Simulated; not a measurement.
The system is SrCo2P2.

```xyz
5
Lattice="-1.8970 1.8970 5.8050 1.8970 -1.8970 5.8050 1.8970 1.8970 -5.8050" Properties=species:S:1:pos:R:3 pbc="T T T"
Sr    0.0000    0.0000    0.0000
Co    1.8970    0.0000    2.9025
Co    0.0000    1.8970    2.9025
P     0.0000    0.0000    7.5175
P     0.0000    0.0000    4.0925
```

* Program: an electronic-structure code
* Task: relaxation of cell and atoms
* Functional: PBEsol
* Dispersion: D4
* Potentials or basis: built-in PAW
* Cutoff: 420 eV (not typed: the program's choice for these potentials)
* k mesh: 10 × 10 × 10
* Occupations: fermi-dirac, width 0.05 eV
* Spin: collinear spin, ferromagnetic start
* Starting moments: [0.0, 2.0, 2.0, 0.0, 0.0] μB

At the start: volume 16.71 Å³/atom.

Task: How do energy, volume and symmetry change on relaxing?

Result: It ends after 7 steps and the volume is 15.51 Å³/atom (-7.2 %); space group I4/mmm (No. 139, to 0.05 Å); moment 0.50 μB per cell.

The path:
```tsv
step	energy change (eV)	largest force (eV/Å)	volume (Å³)
1	0.0000	0.8331	83.56
2	-0.1475	0.6542	77.57
3	-0.1816	0.0601	77.50
4	-0.1819	0.0105	77.57
5	-0.1821	0.0032	77.57
6	-0.1821	0.0004	77.55
7	-0.1804	0.0001	77.55
```

Final structure:
```
Sr Co P
1.0
    -1.84872    1.84872    5.67257
     1.84872   -1.84872    5.67257
     1.84872    1.84872   -5.67257
Sr Co P
1 2 2
Direct
  0.00000 0.00000 0.00000
  0.25000 0.75000 0.50000
  0.75000 0.25000 0.50000
  0.64787 0.64787 0.00000
  0.35213 0.35213 0.00000
```

Caveat: the plane-wave basis is chosen anew once the cell has moved, so the energies of steps on either side of that aren't comparable; the PAW data sets come from PBE, with cores solved anew for the run's functional, which leaves a small shift of forces and pressure.

The PBEsol+D4 cell relaxation behind this (5 atoms in its input) took 69 s of wall time on 2 threads of AMD EPYC 9R14 (Zen 4), with a peak memory of 0.76 GiB. The command was `dft run input.yaml --threads 2 --pin off --max-ram 5632MiB --backend cpu --events-out ev --progress --plain --runs-dir out`. The host was shared with other jobs. The program was a development build.
